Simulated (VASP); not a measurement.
**MoPt under changes of volume**

One of the cells (14.752 Å³/atom); the others are scaled copies at fixed shape and fractional positions:

```
Pt Mo
1.0
     2.75732    0.00000    0.00000
    -1.37866    2.38791    0.00000
     0.00000    0.00000    4.48117
Pt Mo
1 1
Direct
  0.33333 0.66667 0.50000
  0.66667 0.33333 0.00000
```

The cell comes from a database or a generator and needn't be the stable form of this composition.

* Program: VASP 6.6.1
* Functional: LDA
* Potentials or basis: VASP PAW LDA potentials, release 64 (Pt, Mo_sv)
* Cutoff: 520 eV
* k mesh: 10 × 10 × 6
* Occupations: fermi-dirac, width 0.05 eV
* Spin: no spin polarisation

```csv
volume (Å³/atom),energy over the lowest point (meV/atom),pressure (GPa)
14.162,25.53,14.1
14.457,6.32,6.7
14.752,0.00,0.1
15.048,?,?
15.343,20.60,-11.0
```

Q: What does the run at 15.048 Å³/atom give?

A: Energy over the lowest point 5.18 meV/atom; pressure -5.8 GPa.

Worked out: A Birch-Murnaghan fit of order 2 (a polynomial in V^(-2/3)) to the other rows has its minimum at 14.76 Å³/atom with B0 = V·E''(V) = 311 GPa at fixed shape and positions, which overstates the stiffness. It gives 5.08 meV/atom at 15.048 Å³/atom, against the run's 5.18, and -dE/dV = -5.7 GPa, against -5.8.

Energies are extrapolated to zero smearing.

Time and hardware: 5 timed runs behind this (LDA equation of state; inputs of 2 atoms) took 19 to 22 s of wall time each (median 19 s), on one MPI rank of Intel Xeon Platinum 8259CL (Skylake/Cascade Lake). Launch command: `mpirun -np 1 vasp_std > vasp.out`. The hosts were shared with other jobs, which can slow a run.
